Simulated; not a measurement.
**H in Ca**

These are results of DFT PBE, scalar-relativistic, plane waves, PAW, not measurements.

Settings: cutoff 420 eV, Γ-centred mesh 12×12×12 on the computed 1-atom cell, Gaussian smearing of 0.10 eV; no spin polarisation for the host; each changed cell takes a mesh and smearing chosen by its own gap and starts from the host's moments or customary ones, or runs without spin. Cells and atoms are relaxed to the nearest stationary point that keeps the symmetry of their start (forces under 0.02 to 0.04 eV/Å, stress under 0.1 to 0.2 GPa); energies are at zero smearing, without zero-point or thermal terms.

Relaxed host (gap on the mesh 0 eV):

```xyz
1
Lattice="-2.1954 2.1954 2.1854 2.1954 -2.1954 2.1854 2.1954 2.1954 -2.1854" Properties=species:S:1:pos:R:3 pbc="T T T"
Ca    0.0000    0.0000    2.1854
```

Cases: (1) 4 H in a 1×1×1 repeat of the cell, at (0.000 0.278 0.278), (0.000 0.722 0.722), (0.278 0.000 0.278), (0.722 0.000 0.722) in fractions of that repeat, 2.40 Å from the nearest atom of the relaxed host; (2) 2 H in a 1×1×1 repeat of the cell, at (0.250 0.750 0.500), (0.750 0.250 0.500) in fractions of that repeat, 2.45 Å from the nearest atom of the relaxed host; (3) 1 H in a 2×2×2 repeat of the cell, at (0.000 0.139 0.139) in fractions of that repeat, 2.40 Å from the nearest atom of the relaxed host; (4) 1 H in a 2×2×2 repeat of the cell, at (0.125 0.375 0.250) in fractions of that repeat, 2.45 Å from the nearest atom of the relaxed host.

The table gives the energy per H taken from half an H2 molecule (negative: uptake is favourable), the swelling and the final surroundings.

| case | formula | energy per H (eV) | ΔV (%) | principal strains (%) | nearest host atoms of the first H | gap (eV) |
| --- | --- | --- | --- | --- | --- | --- |
| 1 | CaH4 | 0.02 | -5.9 | -0.4 -0.4 -5.1 | 4 (Ca) from 2.29 Å | 0 |
| 2 | CaH2 | -0.82 | -5.1 | +24.1 -12.5 -12.5 | 4 (Ca) from 2.35 Å | 0.21 |
| 3 | Ca8H | -0.80 | 0.0 | +5.1 +3.8 -8.3 | 4 (Ca) from 2.28 Å | 0 |
| 4 | Ca8H | -0.82 | +0.1 | +26.9 -11.2 -11.2 | 4 (Ca) from 2.28 Å | 0 |

Each ion keeps what symmetry its start has, so a lower place off a symmetric site can be missed, above all for H.

Relaxed structure of case 4, the lowest per ion:

```cif
data_structure
_symmetry_space_group_name_H-M 'I-4m2'
_symmetry_Int_Tables_number 119
_cell_length_a 7.7994
_cell_length_b 7.7994
_cell_length_c 11.0939
_cell_angle_alpha 90.000
_cell_angle_beta 90.000
_cell_angle_gamma 90.000
_cell_volume 674.85
loop_
_atom_site_label
_atom_site_type_symbol
_atom_site_symmetry_multiplicity
_atom_site_Wyckoff_symbol
_atom_site_fract_x
_atom_site_fract_y
_atom_site_fract_z
_atom_site_occupancy
Ca1 Ca 8 i 0.50000 0.23913 0.13107 1
Ca2 Ca 8 i 0.50000 0.74974 0.62415 1
H1 H 2 d 0.50000 0.00000 0.25000 1
```

In CaH2, Ca8H a bond of the host changes by more than 0.6 Å or the volume by a third: the framework has rearranged or swollen or shrunk strongly, and the figure may no longer describe a topotactic step.

This form of Ca, the host, isn't the element's usual structure.

Cost: 5 runs of about 9.2 core-minutes in all, on Arm Neoverse V2 (shared hosts).